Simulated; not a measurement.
Runs of the program on LiCu2P2. The structure is tetragonal, space group I4/mmm (No. 139). Conventional cell: a = 3.887 Å, b = 3.887 Å, c = 9.550 Å, α = 90.00°, β = 90.00°, γ = 90.00°. Around Cu (site symmetry -4m2) lie 4 P at 2.35 Å. P (site symmetry 4mm) is surrounded by 1 P at 2.14 Å and 4 Cu at 2.35 Å. Li (site symmetry 4/mmm) is surrounded by 8 P at 2.95 Å and 8 Cu at 3.08 Å.

| level | U | hubbard projectors | double counting | gap on the mesh (eV) | pressure (GPa) | largest force (eV/Å) |
| --- | --- | --- | --- | --- | --- | --- |
| r2SCAN+U | Cu d U = 6 eV | ortho-atomic (the default) | fll (the default) | none | -0.1 | (c) |
| r2SCAN | - | - | - | none | -2.1 | 0.29 |
| r2SCAN+U | Cu d U = 3 eV | ortho-atomic (the default) | fll (the default) | none | (a) | 0.04 |
| r2SCAN+U | Cu d U = 8 eV | ortho-atomic (the default) | fll (the default) | none | 0.6 | 0.52 |
| r2SCAN+U | Cu d U = 2 eV | ortho-atomic (the default) | fll (the default) | none | -1.5 | (b) |
| r2SCAN+U | Cu d U = 5 eV | ortho-atomic (the default) | fll (the default) | none | -0.5 | (d) |
| r2SCAN+U | Cu d U = 1 eV | ortho-atomic (the default) | fll (the default) | none | -1.8 | 0.18 |
| r2SCAN+U | Cu d U = 4 eV | ortho-atomic (the default) | fll (the default) | none | -0.9 | 0.14 |

Alike in all rows: task band structure; potentials or basis built-in PAW; no spin polarisation; cell as given; k mesh 10 × 10 × 10; cutoff (eV) 500; smearing fermi-dirac 0.05 eV.

Problem. Estimate the missing entries.

Solution. (a) -1.2; (b) 0.07; (c) 0.34; (d) 0.24.

Caveats: the PAW data sets come from PBE, with cores solved anew for the run's functional, which leaves a small shift of forces and pressure; U without spin polarisation on a metal has little footing (some runs); the U is typed as a test and isn't derived for this compound (some runs).

A gap of «none» marks a metal or a gap under the smearing width.

Wall time of the runs with 5 atoms in the input: r2SCAN+U band structure (7 runs), 15 to 23 s each; r2SCAN band structure, 18 s. They ran on 2 threads of Intel Xeon 6975P-C (Granite Rapids). Launch command: `dft run input.yaml --threads 2 --pin off --max-ram 5632MiB --backend cpu --events-out ev --progress --plain --runs-dir out`. Each time covers all that its run computed. The hosts were shared, and the program was a development build.
